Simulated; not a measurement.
## Field gradients at the nuclei in B6P

The cell is a Materials Project structure (computed, not necessarily an observed phase).

Space group R-3m:H (No. 166); a = 5.9794, c = 11.8277 Å, γ = 120.00°.

```
site  Wyckoff  site symmetry       x       y       z
  B1      18h             .m  0.8222  0.1778  0.3618
  B7      18h             .m  0.8954  0.1046  0.1174
   P       6c             3m  0.0000  0.0000  0.4053
```

One atom of each set is listed; the run and its k-mesh use a cell of 14 atoms with edges of 5.24, 5.24, 5.24 Å.

All values are calculated (DFT, PBE, plane waves and PAW (field gradients read without the response of the frozen cores, which leaves them typically 4 to 6 % off), scalar-relativistic, 420 eV cutoff, Γ-centred 7×7×7 k-points, Fermi–Dirac smearing 0.05 eV), not measured.

Conventions: |V_zz| ≥ |V_yy| ≥ |V_xx|, η = (V_xx − V_yy)/V_zz, C_Q = eQV_zz/h.

10B: I = 3, Q = 84.59 mb. Q values from Pyykkö, Mol. Phys. 116, 1328 (2018).

| site | atoms | first shell | V_zz (10²¹ V/m²) | η | C_Q (MHz) |
| --- | --- | --- | --- | --- | --- |
| B1 | 6 | 5 B at 1.75–1.80 Å, 1 P at 1.91 Å | 0.13 | 0.27 | 0.258 |
| B7 | 6 | 6 B at 1.74–1.88 Å | -1.41 | 0.20 | -2.89 |
| P | 2 | 3 B at 1.91 Å, 1 P at 2.24 Å | 8.28 | 0.00 | – |

An axis of threefold or higher order runs through P, so V_zz lies along it and η is zero. The structure holds P–P bonds (2.24 Å).

P has no stable isotope with a ground-state quadrupole moment in the table, so no C_Q is given.

The run behind this (14 atoms in its input) took 3.9 s (wall time) on one thread of AMD EPYC 9R45 (Zen 5), with a peak memory of 0.52 GiB. The command was `dft run input.yaml --threads 1 --pin off --max-ram 3072MiB --backend cpu --events-out ev --progress --plain --runs-dir out`. The host was shared, so the time is rough. The program was a development build.
